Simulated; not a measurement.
**TiNi: single point with PBEsol**

TiNi:

```
Ni Ti
1.0
     2.88370    0.00000    0.00000
     0.00000    4.10620    0.00000
    -0.64457    0.00000    4.62268
Ni Ti
2 2
Cartesian
  -0.0011 3.0796 0.8080
  2.2402 1.0266 3.8146
  1.5161 1.0266 1.3017
  0.7230 3.0796 3.3209
```

```
Program             : unnamed code
Task                : single point
Functional          : PBEsol
Potentials or basis : built-in PAW
Cutoff              : 420 eV (not typed: the program's choice for these potentials)
k mesh              : 9 × 7 × 6
Occupations         : fermi-dirac, width 0.05 eV
Spin                : no spin polarisation
```

```json
{"Pressure": "-5.8 GPa", "Largest force": "0.144 eV/Å", "Band gap on the k mesh": "none (metal or under the smearing width)"}
```

Forces in eV/Å, atoms in the order of the input:
```
Ni   0.078  0.000 -0.121
Ni  -0.078  0.000  0.121
Ti  -0.049  0.000 -0.014
Ti   0.049  0.000  0.014
```

Stress tensor (GPa, compression positive):
```
-4.34  0.00 -0.76
 0.00 -7.18  0.00
-0.76  0.00 -5.94
```

Levels at points of the mesh, in eV from the Fermi level:
| k point | band 28 | band 29 | band 30 | band 31 | band 32 | band 33 |
| --- | --- | --- | --- | --- | --- | --- |
| (0.00, 0.00, 0.00) | -1.37 | -0.41 | 0.19 | 0.32 | 0.40 | 1.21 |
| (0.00, 0.00, -0.50) | -1.64 | -0.70 | 0.16 | 0.19 | 0.39 | 0.58 |

Run time: 11 s on 2 threads of Intel(R) Xeon(R) Processor @ 2.50GHz (Skylake/Cascade Lake) (shared host), peak memory 0.49 GiB.

Caveat: the PAW data sets come from PBE, with cores solved anew for the run's functional, which leaves a small shift of forces and pressure. Spin polarisation is off, so any magnetic state and its effect on volume and gap are missing.
